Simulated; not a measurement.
**How much do the gradients of Li6WO6 depend on the method?**

Cell: a computed structure from the Materials Project (it need not be an observed phase) whose atoms were relaxed with PBE, the cell held.

Space group R-3:H (No. 148); a = 5.6775, c = 13.5450 Å, γ = 120.00°.

```csv
site,Wyckoff,site symmetry,x,y,z
Li,18f,1,0.3529,0.0713,0.5616
W,3a,-3.,0.0000,0.0000,0.0000
O,18f,1,0.3797,0.0632,0.4155
```

One atom of each set is listed; the run and its k-mesh use a cell of 13 atoms with edges of 5.58, 5.58, 5.58 Å.

First run. The numbers come from a DFT calculation (PBE, plane waves and PAW, scalar-relativistic, 420 eV cutoff, Γ-centred 5×5×5 k-points, Fermi–Dirac smearing 0.02 eV).

| site | V_zz (10²¹ V/m²) | η |
| --- | --- | --- |
| Li | -0.19 | 0.52 |
| W | 1.68 | 0.00 |
| O | -1.12 | 0.62 |

Second run. The same atoms and settings, except that the gradients are read without the response of the frozen cores to their surroundings (frozen_core: stored), which the first run includes.

Question: Given the first result, estimate the second.

Answer: 

```
site   V_zz     η  change of V_zz
  Li  -0.19  0.52            0.00
   W   1.55  0.00           -0.13
   O  -1.17  0.65           -0.05
```

The largest change of V_zz is on W, from 1.68 to 1.55. In per cent, |V_zz| changes by -7 on W, +4 on O (all sites that start above 0.5).

Without spin–orbit coupling the gradients at and beside W can be off by some per cent, at some sites by more.
For the first run: With these PAW files V_zz is typically within 2 to 3 % of all-electron values, but misses above 10 % occur on Li.

Cost: of two timed runs behind this (inputs of 13 atoms), the shorter needed 11 s of wall time and the longer 21 s, on one thread of Arm Neoverse V2. Launch command: `dft run input.yaml --threads 1 --pin off --max-ram 2560MiB --backend cpu --events-out ev --progress --plain --runs-dir out`. The hosts were shared, so the times are rough. The program was a development build.
